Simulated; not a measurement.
**Debugging a calculation of C**

Someone meant to compute C with LDA, plane waves and PAW and wrote this input.

```yaml
crystal:
  lattice:
    - [0.6498547406, -1.1255921927, 0.0]
    - [0.6498547406, 1.1255921927, 0.0]
    - [0.0, 0.0, 3.7959283134]
  atoms:
    - { symbol: C, position: [0.08337946, 0.91662054, 0.7531376] }
    - { symbol: C, position: [0.58337946, 0.41662054, 0.2468624] }
    - { symbol: C, position: [0.91662054, 0.08337946, 0.2468624] }
    - { symbol: C, position: [0.41662054, 0.58337946, 0.7531376] }
basis:
  ecutwfc: 420
kpoints:
  mp_grid: { grid: [18, 18, 6] }
hamiltonian:
  xc: lda
scf:
  occupations: { method: gaussian, width: 0.1 }
  max_iter: 53
output:
  forces: true
  stress: true
  eigenvalues: true
```

Command:

```bash
dft run input.yaml --threads 1 --pin off --max-ram 2560MiB --backend cpu --events-out ev --progress --plain --runs-dir out
```

From the log (HF is the Harris–Foulkes energy, dr2 the density residual in eV):

```text
Pseudopotential: C, paw, valence charge 4, recommended cutoff 420 eV (normal)
Crystal: 4 atoms, lattice volume = 5.553 Å³
Basis set: ecut = 420 eV, 109 PW (Γ)
Bands: 12, of which v1, the nominal top of the filled ones, is band 8 counted from 1 (7 counted from 0)
Symmetry: 8 space group operations
Space group: Cmme (ITA 67), of the structure as read, at distance tolerance 1.8e-5 Å
k-points: 364 of 1944
PAW frozen core: C, regenerated for the run's functional, and the local potential with it (the file was generated under x = pbe(κ = 0.804, μ = 0.2195), c = pbe(β = 0.0667))
Initial density: superposition of atomic densities, corrected by the library's trained network
SCF iter   1: HF=-10818.366824 eV  Δρ=1.79e1  dr2=1.13e4
SCF iter   2: HF=-946.692573 eV  Δρ=4.51e0  dr2=6.04e2
SCF iter   3: HF=-778.471128 eV  Δρ=1.71e0  dr2=1.18e2
SCF iter   4: HF=-719.833669 eV  Δρ=5.34e-1  dr2=1.23e1
   ...
SCF iter   9: HF=-714.073331 eV  Δρ=4.72e-4  dr2=8.26e-6
SCF iter  10: HF=-714.073328 eV  Δρ=1.23e-4  dr2=1.91e-7
SCF iter  11: F=-714.073328 eV  HF=-714.073328 eV  Δρ=3.19e-5  dr2=1.60e-8
SCF 1 converged in 11 iterations: F = -714.073328 eV  dr2 = 1.60e-8
SCF converged after 11 iterations
Free energy (F): -714.073328 eV
E sigma→0 (E₀):  -714.071801 eV
Entropy (-TS):   -0.003053 eV (-0.763 meV/atom)
Fermi energy:    51.394580 eV
--- Forces (eV/Å), atoms counted from 1 ---
  atom   1  C     -0.00000000    -0.70725571    -0.71532733
  atom   2  C     -0.00000000    -0.70725571     0.71532733
  atom   3  C      0.00000000     0.70725571     0.71532733
  atom   4  C      0.00000000     0.70725571    -0.71532733
--- Stress (GPa, compression-positive) ---
    15345.306815       0.000000      -0.000000
        0.000000   15408.595087      -0.000000
       -0.000000      -0.000000     858.247552
  P = ⅓ Tr σ = 10537.3832 GPa (105373.832 kbar)
```

Question: Which fault does the input hold?
A. No spin polarisation on a magnet
B. Lattice vectors converted from bohr twice
C. Plain mixing at a large step in a long cell
D. Starting moments far too small
E. Starting moments without spin polarisation

Answer: B. Every length is 0.529 of its true value, so the cell is crushed to 15 % of its volume. The cure is the vectors in angstrom.

Fix (which also takes the iteration limit of the reference run):

```diff
 crystal:
   lattice:
-    - [0.6498547406, -1.1255921927, 0.0]
-    - [0.6498547406, 1.1255921927, 0.0]
-    - [0.0, 0.0, 3.7959283134]
+    - [1.22804797, -2.12706182, 0.0]
+    - [1.22804797, 2.12706182, 0.0]
+    - [0.0, 0.0, 7.17326776]
 scf:
-  max_iter: 53
```

With the mended input the run converges and gives a pressure of -3.92 GPa, a largest force of 0.026 eV/Å, a gap on the mesh of 0.02 eV. The faulty run's energy lay 64.46 eV per atom higher.

The mended run took 24 s on 1 thread of AMD EPYC (Zen 3), on a shared host, peak memory 0.43 GiB.

This form isn't the element's structure at ambient conditions.